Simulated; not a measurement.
# NbB2 (P6/mmm): single point with PBE0

Aim: the single point of NbB2 with PBE0.

Program: an electronic-structure code. These are calculated values, not measurements. Logs are shortened: lines on timing, memory, paths and dates and some standing lists are left out, and cuts for length are marked.

## (1) The crystal as given

The structure is hexagonal, space group P6/mmm (No. 191). Conventional cell: a = 3.086 Å, b = 3.086 Å, c = 3.306 Å, α = 90.00°, β = 90.00°, γ = 120.00°. Nb (site symmetry 6/mmm) has 12 B at 2.43 Å as nearest neighbours. Around B (site symmetry -6m2) lie 3 B at 1.78 Å.

## (2) Single point, PBE0

The input, input:

```
crystal:
  lattice:
    - [3.086, 0.0, 0.0]
    - [-1.543, 2.6725543961, 0.0]
    - [0.0, 0.0, 3.306]
  atoms:
    - { symbol: Nb, position: [0.0, 0.0, 0.0] }
    - { symbol: B, position: [0.6666666667, 0.3333333333, 0.5] }
    - { symbol: B, position: [0.3333333333, 0.6666666667, 0.5] }
hamiltonian:
  xc: pbe0
  pseudopotentials: { kind: paw }
kpoints:
  mp_grid: { grid: [8, 8, 6] }
scf:
  occupations: { method: fermi_dirac, width: 0.05 }
output:
  forces: true
  stress: true
  eigenvalues: true
```

Potentials or basis: built-in PAW.

Standard output:

```text
Warning: output.stress: scf.convergence.dr2_threshold = 1e-7 eV (the SCF's general default) is looser than the 3e-10 eV advised for a printed stress (1e-10 eV for each atom of the cell: 3). What an SCF threshold leaves in a stress goes as its square root, and in the free energy as the threshold itself, and one threshold admits the most on a small cell: of the crystals measured, under no hybrid functional and no lock of the moments, on runs that ended without the residual-converged pass, on stresses that held no estimate of that error, the worst erred by over 100 MPa in a component at 1e-7 eV an atom and by under 5 at 1e-10. Set scf.convergence.dr2_threshold to 3e-10 eV or tighter. The threshold is an SCF's pass mark: one that does not reach it within its budget of iterations ends unconverged, or closes short of it on a stop that the run arms, and scf.convergence.dr2_threshold's page says what that costs each kind of run
Warning: output.stress: scf.exx.energy_threshold = 1e-6 eV is looser than the 3e-8 eV advised for a stress under a hybrid functional (1e-8 eV for each atom of the cell: 3). Every SCF of the exchange loop can meet its threshold on dr2 while the loop round them stops early: no threshold on dr2 bounds what that leaves in the stress. Set scf.exx.energy_threshold to 3e-8 eV or tighter. The threshold is the loop's pass mark: a loop that does not reach it within its budget of cycles ends unconverged, and scf.exx.energy_threshold's page has the law
GPUs: using 1 of 1 available (devices: 1).
Engine: dft, x86_64-unknown-linux-gnu
Pseudopotentials: kind: paw
Pseudopotential: Nb, paw, valence charge 13, recommended cutoff 420 eV (normal), Nb.paw
Pseudopotential: B, paw, valence charge 3, recommended cutoff 420 eV (normal), B.paw
Functional definition: PBE0
  parameter a = 0.25
  parameter kappa = 0.804
  parameter beta = 0.06672455060314922
  exchange = (1 - a)*pbe_x(kappa = kappa, mu = beta*pi^2/3) + a*exact_x
  correlation = pbe_c(beta = beta)
device memory: the entry about to start is reckoned to put 0.7 GiB on a device that reports 44.3 GiB free (of which the cap on the GPU budget leaves the run 18.0 GiB)
GPU FFT provider: cuFFT
GPU libraries: cuBLAS 13.8.2, cuFFT 12.4.0, cuSOLVER 12.3.4
Crystal: 3 atoms, lattice volume = 27.266 Å³
Basis set: ecut = 420 eV, 551 PW (Γ), exchange–correlation on 48×48×48 points (8 copies of the dense FFT grid, shifted against one another)
Bands: 14, of which v1, the nominal top of the filled ones, is band 10 counted from 1 (9 counted from 0)
Symmetry: 24 space group operations
Space group: P6/mmm (ITA 191), of the structure as read, at distance tolerance 3.0e-5 Å
k-points: 40 of 384
Non-local potential: Nb, projectors of the file, l = 0: 3, l = 1: 2, l = 2: 2, l = 3: 1
Non-local potential: B, projectors of the file, l = 0: 2, l = 1: 2, l = 2: 1
PAW form: soft (Blöchl's): semilocal exchange-correlation on the pseudo side does not see the compensation charge
PAW frozen core: Nb, regenerated for the run's functional, and the local potential with it (the file was generated under x = pbe(κ = 0.804, μ = 0.2195149727645171), c = pbe(β = 0.06672455060314922))
PAW frozen core: B, regenerated for the run's functional, and the local potential with it (the file was generated under x = pbe(κ = 0.804, μ = 0.2195149727645171), c = pbe(β = 0.06672455060314922))
PAW one-centre angular grid: Nb, 590 points (default); XC on 64 Gauss nodes
PAW one-centre angular grid: B, 110 points (default); XC on 64 Gauss nodes
Initial density: superposition of atomic densities (neutral atoms: chi_scale 0, normalization atom), corrected by the library's trained network
Initial wavefunctions: pseudopotential atomic-orbital guess
GPU buffer pool allocated for 13824 grid points (all kernels)
GPU transforms: local potential and band sums: pruned to the plane-wave sphere, on 24×24×24
Functional: x = pbe(κ = 0.804, μ = 0.2195149727645171), c = pbe(β = 0.06672455060314922), warm-up for x = 0.75 pbe(κ = 0.804, μ = 0.2195149727645171) + 0.25 exact, c = pbe(β = 0.06672455060314922)
SCF iter   1: F=—  HF=-4866.274071 eV  |F-HF|=—  |Δ(HF+E_count)|=         —  Δρ=2.12e-3  dr2=8.86e-4  ethr=1.77e-3  ⟨swp⟩=5.2  Hψ=2331  notcnv=0
preconditioner: auto → none  [metal: Δε(μ)=0.065 eV  Ē_g=9.468 eV  σ=0.050 eV  W_gap=0.31  n_scr=8 (ndim 8)  ℏωp=23.6 eV  f_vac=0.000  D(μ)=1.86/eV (n_scr^D=20)  sad-step TF]
SCF iter   2: F=—  HF=-4866.274066 eV  |F-HF|=—  |Δ(HF+E_count)|=   4.70e-6  Δρ=1.11e-3  dr2=2.92e-4  ethr=4.66e-6  ⟨swp⟩=3.2  Hψ=1384  notcnv=0  defer=4
iter 3 solved again at ethr=2.42e-8 eV; its pass at ethr=1.53e-6 eV (dr2=4.60e-6 eV) is discarded
SCF iter   3: F=—  HF=-4866.273995 eV  |F-HF|=—  |Δ(HF+E_count)|=   7.17e-5  Δρ=1.63e-4  dr2=4.51e-6  ethr=2.42e-8  ⟨swp⟩=3.1  Hψ=2225  notcnv=0
SCF iter   4: F=—  HF=-4866.273993 eV  |F-HF|=—  |Δ(HF+E_count)|=   1.66e-6  Δρ=3.10e-5  dr2=2.25e-7  ethr=2.37e-8  ⟨swp⟩=3.0  Hψ=1236  notcnv=0
SCF iter   5: F=—  HF=-4866.273993 eV  |F-HF|=—  |Δ(HF+E_count)|=   1.51e-8  Δρ=6.73e-6  dr2=1.16e-8  ethr=1.19e-9  ⟨swp⟩=2.6  Hψ=997  notcnv=0
SCF iter   6: F=-4866.273993 eV  HF=-4866.273993 eV  |F-HF|=1.08e-10  |Δ(HF+E_count)|=  5.27e-10  Δρ=9.14e-7  dr2=2.13e-10  ethr=6.13e-11  ⟨swp⟩=3.0  Hψ=1154  notcnv=0
SCF 1 converged in 6 iterations: F = -4866.273993 eV  dr2 = 2.13e-10
device memory: the entry about to start is reckoned to put 1.3 GiB on a device that reports 43.7 GiB free (of which the cap on the GPU budget leaves the run 18.0 GiB)
GPU FFT provider: cuFFT
[... 16 lines left out ...]
SCF 2 converged in 6 iterations: F = -4868.389537 eV  dr2 = 3.38e-9
hybrid outer 1: dexx = +8.593e-3 eV, tail = 4.39e-3 eV
GPU FFT provider: cuFFT
GPU libraries: cuBLAS 13.8.2, cuFFT 12.4.0, cuSOLVER 12.3.4
GPU buffer pool allocated for 13824 grid points (all kernels)
GPU transforms: local potential and band sums: pruned to the plane-wave sphere, on 24×24×24
Exchange kernel: α = 0.2500, full range, Wigner–Seitz truncation, v(0) = 16449.0498 eV·Å³, q-mesh 8×8×6, nearest image of the exchange supercell L = 19.84 Å, pair-density grid 12×12×15, without the augmentation charges, whose exchange is taken in its separable form by FFT convolution over the k-point mesh (sized by the pseudopotential files, 18×18×24 at the most), smooth part of the exact exchange by density-matrix convolution in up to 3.35 GiB of GPU memory as planned if the GPU has room (build and FFT work areas not counted)
Frozen-core exchange: fock
SCF iter   1: F=—  HF=-4868.399715 eV  |F-HF|=—  |Δ(HF+E_count)|=         —  Δρ=1.05e-3  dr2=4.41e-4  ethr=1.15e-4  ⟨swp⟩=2.9  Hψ=1173  notcnv=0
preconditioner: auto → none  [insulator: Δε(μ)=0.413 eV  Ē_g=11.640 eV  σ=0.050 eV  W_gap=0.94  n_scr=8 (ndim 8)  ℏωp=23.6 eV  f_vac=0.000  D(μ)=0.12/eV (n_scr^D=0)]
SCF iter   2: F=-4868.399568 eV  HF=-4868.399571 eV  |F-HF|=2.82e-6  |Δ(HF+E_count)|=   1.44e-4  Δρ=1.73e-4  dr2=2.90e-5  ethr=2.13e-6  ⟨swp⟩=3.0  Hψ=1112  notcnv=0
SCF 3 stopped early in 2 iterations: F = -4868.399568 eV  dr2 = 2.90e-5
hybrid outer 2: dexx = +2.318e-4 eV, tail = 5.91e-5 eV, Δε = 1.05e-1 eV (about 1.61e-2 eV left of the loop's levels)
GPU FFT provider: cuFFT
GPU libraries: cuBLAS 13.8.2, cuFFT 12.4.0, cuSOLVER 12.3.4
GPU buffer pool allocated for 13824 grid points (all kernels)
GPU transforms: local potential and band sums: pruned to the plane-wave sphere, on 24×24×24
Exchange kernel: α = 0.2500, full range, Wigner–Seitz truncation, v(0) = 16449.0498 eV·Å³, q-mesh 8×8×6, nearest image of the exchange supercell L = 19.84 Å, pair-density grid 12×12×15, without the augmentation charges, whose exchange is taken in its separable form by FFT convolution over the k-point mesh (sized by the pseudopotential files, 18×18×24 at the most), smooth part of the exact exchange by density-matrix convolution in up to 3.35 GiB of GPU memory as planned if the GPU has room (build and FFT work areas not counted)
Frozen-core exchange: fock
SCF iter   1: F=—  HF=-4868.399647 eV  |F-HF|=—  |Δ(HF+E_count)|=         —  Δρ=1.23e-4  dr2=1.13e-5  ethr=1.55e-6  ⟨swp⟩=4.0  Hψ=1400  notcnv=0
preconditioner: auto → none  [insulator: Δε(μ)=0.452 eV  Ē_g=11.633 eV  σ=0.050 eV  W_gap=0.95  n_scr=8 (ndim 8)  ℏωp=23.6 eV  f_vac=0.000  D(μ)=0.11/eV (n_scr^D=0)]
SCF iter   2: F=—  HF=-4868.399646 eV  |F-HF|=—  |Δ(HF+E_count)|=   1.61e-6  Δρ=2.27e-5  dr2=7.13e-6  ethr=2.22e-8  ⟨swp⟩=3.0  Hψ=1215  notcnv=0
SCF iter   3: F=—  HF=-4868.399828 eV  |F-HF|=—  |Δ(HF+E_count)|=   1.82e-4  Δρ=2.79e-5  dr2=2.33e-7  ethr=9.87e-10  ⟨swp⟩=4.3  Hψ=1625  notcnv=0
SCF iter   4: F=—  HF=-4868.399828 eV  |F-HF|=—  |Δ(HF+E_count)|=   6.58e-8  Δρ=3.58e-6  dr2=7.35e-8  ethr=8.06e-10  ⟨swp⟩=3.0  Hψ=1080  notcnv=0
SCF iter   5: F=—  HF=-4868.399828 eV  |F-HF|=—  |Δ(HF+E_count)|=   5.58e-7  Δρ=8.15e-6  dr2=2.35e-8  ethr=1.00e-11  ⟨swp⟩=4.8  Hψ=2032  notcnv=0  defer=1
SCF iter   6: F=-4868.399828 eV  HF=-4868.399828 eV  |F-HF|=3.55e-11  |Δ(HF+E_count)|=   7.15e-9  Δρ=5.65e-7  dr2=2.93e-9  ethr=1.00e-11  ⟨swp⟩=3.9  Hψ=1404  notcnv=0
SCF 4 converged in 6 iterations: F = -4868.399828 eV  dr2 = 2.93e-9
  Residual-converged pass: ⟨swp⟩=2.0  Hψ=902  notcnv=0  max |occ|·‖R‖ = 2.3e-6 eV (tolerance 2.4e-6 eV)  dr2=2.93e-9  dr2_onsite=2.69e-12  max |Δocc| = 2.8e-14
hybrid outer 3: dexx = +5.031e-6 eV, tail = 1.12e-8 eV, Δε = 2.70e-2 eV (about 4.10e-4 eV left of the loop's levels)
hybrid SCF converged: 3 outer / 14 inner (+6 warm-up), last move |dexx| = 5.03e-6 eV, tail = 1.12e-8 eV
Stability not checked: this state was not tested for a lower state beside it, because the functional holds exact exchange (a hybrid, or Hartree-Fock), whose exchange loop this test does not read (fock_operator; see scf.lower_state_search)
Free energy (F): -4868.399828 eV
Frozen-core exchange: fock
Harris-Foulkes:  -4868.399828 eV  (|F-HF|=3.55e-11)
Internal energy: -4868.398474 eV  (E = F + TS)
E sigma→0 (E₀):  -4868.399151 eV
Entropy (-TS):   -0.001355 eV (-0.452 meV/atom)
Fermi energy:    19.125601 eV
--- Per-component energies (eV) ---
  E_band       = -54.142955
  E_kinetic    = 497.818776
  E_local      = -692.548292  (includes V_loc(G=0)·N_el)
  E_nonlocal   = 138.343945
  E_hartree    = 222.688307
  E_xc         = -188.513775
  E_vxc        = -227.474659  (∫ρ·V_xc dr)
  E_exx        = -55.170728  (= α·E_x^exact, valence–valence)
  E_paw        = -3231.177444  (= ΣΔE_a)
  E_vpaw       = -105.317839  (= ΣTr[D̂ρ^β])
  E_aug_tail   = 0.000005  (compensation charges beyond the density's cutoff)
  E_ewald      = -1559.406015
  E_core_change = -0.433253  (= ΣΔE_core)
  E_smearing   = -0.001355  (= −TS)
  E_closure    = 0.000000  (closes the sum)
  Σ components = -4868.399828   (vs F -4868.399828, Δ=0.00e0)
--- Forces (eV/Å), atoms counted from 1 ---
  atom   1  Nb    -0.00000000    -0.00000000     0.00000000
  atom   2  B     -0.00000000     0.00000000     0.00000000
  atom   3  B      0.00000000    -0.00000000    -0.00000000
  max |Σ_I F_I| component: 5.55e-17 eV/Å
--- Stress (GPa, compression-positive) ---
        1.253725      -0.000000      -0.000000
       -0.000000       1.253725      -0.000000
       -0.000000      -0.000000       0.019120
  P = ⅓ Tr σ = 0.8422 GPa (8.422 kbar)
--- Band table (eV; the first three rows and the last of 40) ---
  k-point 0: bands = ["-41.3646", "-16.1424", "-15.6521", "-15.6521", "2.0743", "13.3681", "13.3681", "13.4830", "14.6804", "20.7373", "20.7373", "22.9748", "22.9748", "23.9762"]
  k-point 1: bands = ["-41.3584", "-16.2563", "-15.6423", "-15.6423", "2.5651", "11.8323", "13.7346", "13.7346", "16.2022", "18.8120", "18.8120", "21.8592", "21.8592", "24.0494"]
  k-point 2: bands = ["-41.3447", "-16.4732", "-15.6262", "-15.6262", "3.7893", "9.6702", "14.8117", "14.8117", "17.1932", "17.1932", "18.3420", "19.4920", "19.4920", "23.9723"]
  k-point 39: bands = ["-41.2186", "-16.3365", "-16.3274", "-16.0902", "6.1245", "7.4243", "11.2788", "12.9024", "13.5896", "22.0708", "24.2019", "24.2377", "24.9512", "25.7327"]
```

It used 27 s of CPU time on 1 × NVIDIA H100 80GB HBM3 with 2 threads of AMD EPYC 7R13 Processor (Zen 3), with other jobs on the host, which was overloaded at the time.

Results:

```
Free energy            : -4868.3998 eV
Pressure               : 0.8 GPa
Band gap on the k mesh : none (metal or under the smearing width)
```

Caveat: the PAW data sets come from PBE, with cores solved anew for the run's functional, which leaves a small shift of forces and pressure; the thresholds are loose for stress.
